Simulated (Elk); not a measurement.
## Along the shortest EuCd bond

```
Eu Cd
1.0
     3.91685    0.00000    0.00000
     0.00000    3.91685    0.00000
     0.00000    0.00000    3.91685
Eu Cd
1 1
Cartesian
  1.9584 1.9584 1.9584
  0.0000 0.0000 0.0000
```

Atoms are numbered in the order listed.

Structure from Materials Project entry mp-580236 (possibly hypothetical), not relaxed further.

Where the f shell is localised, expect the real compound to differ from this run without U.

Runs of this kind can end on a higher state of the open shell or of the magnetic order, so this needn't be the ground state of the method.

No spin–orbit coupling, which matters for the heavy atoms here.

Theory: DFT, PBE, all-electron APW+lo, Dirac cores, scalar-relativistic bands in Elk 11.2.3 with local patches.

Numerical set-up: a Γ-centred 9×9×9 k mesh, Fermi–Dirac smearing of 0.0816 eV, R·Kmax = 8 on the mean sphere radius, lmax = 10, spin-polarised from start moments Eu1 up, ending with a cell moment of 7.16 μB; no run of a second program bears this one out, and levels, gaps and moments can depend on Elk's basis and start.

The line runs from the nucleus of Eu1 to its nearest neighbour, Cd2 or a periodic image of it, 3.392 Å away.

Sphere radii: Eu 2.80, Cd 2.60 bohr.

The ELF can kink where the line crosses a sphere's surface.

Rows next to the minimum are withheld:

```json
{"x (Å)": "0.115", "density (e/Å³)": "1060", "ELF": "0.75", "spin density (μB/Å³)": "12.8"}
{"x (Å)": "0.230", "density (e/Å³)": "121", "ELF": "0.43", "spin density (μB/Å³)": "17.3"}
{"x (Å)": "0.345", "density (e/Å³)": "50.9", "ELF": "0.69", "spin density (μB/Å³)": "9.06"}
{"x (Å)": "0.460", "density (e/Å³)": "15", "ELF": "0.38", "spin density (μB/Å³)": "3.99"}
{"x (Å)": "0.575", "density (e/Å³)": "6.11", "ELF": "0.32", "spin density (μB/Å³)": "1.79"}
{"x (Å)": "0.690", "density (e/Å³)": "3.39", "ELF": "0.49", "spin density (μB/Å³)": "0.839"}
{"x (Å)": "0.805", "density (e/Å³)": "1.99", "ELF": "0.61", "spin density (μB/Å³)": "0.413"}
{"x (Å)": "0.920", "density (e/Å³)": "1.14", "ELF": "0.61", "spin density (μB/Å³)": "0.212"}
{"x (Å)": "1.035", "density (e/Å³)": "0.649", "ELF": "0.51", "spin density (μB/Å³)": "0.113"}
{"x (Å)": "1.150", "density (e/Å³)": "0.375", "ELF": "0.34", "spin density (μB/Å³)": "0.0637"}
{"x (Å)": "2.185", "density (e/Å³)": "0.256", "ELF": "0.23", "spin density (μB/Å³)": "0.00324"}
{"x (Å)": "2.300", "density (e/Å³)": "0.386", "ELF": "0.23", "spin density (μB/Å³)": "0.00195"}
{"x (Å)": "2.415", "density (e/Å³)": "0.641", "ELF": "0.27", "spin density (μB/Å³)": "0.000604"}
{"x (Å)": "2.530", "density (e/Å³)": "1.18", "ELF": "0.36", "spin density (μB/Å³)": "-0.000726"}
{"x (Å)": "2.645", "density (e/Å³)": "2.4", "ELF": "0.51", "spin density (μB/Å³)": "-0.00185"}
{"x (Å)": "2.760", "density (e/Å³)": "5.11", "ELF": "0.67", "spin density (μB/Å³)": "-0.00254"}
{"x (Å)": "2.875", "density (e/Å³)": "10.6", "ELF": "0.76", "spin density (μB/Å³)": "-0.00291"}
{"x (Å)": "2.990", "density (e/Å³)": "18.4", "ELF": "0.60", "spin density (μB/Å³)": "-0.00365"}
{"x (Å)": "3.105", "density (e/Å³)": "36.1", "ELF": "0.19", "spin density (μB/Å³)": "-0.00271"}
{"x (Å)": "3.220", "density (e/Å³)": "299", "ELF": "0.77", "spin density (μB/Å³)": "-0.00212"}
```

Q: What are the place and value of the density minimum between the two nuclei?

A: 0.11 e/Å³, about 1.67 Å from Eu1, where the ELF is 0.13.

The Elk run behind this (2 atoms in its input) took 99 s of wall time on one thread (processor not recorded).
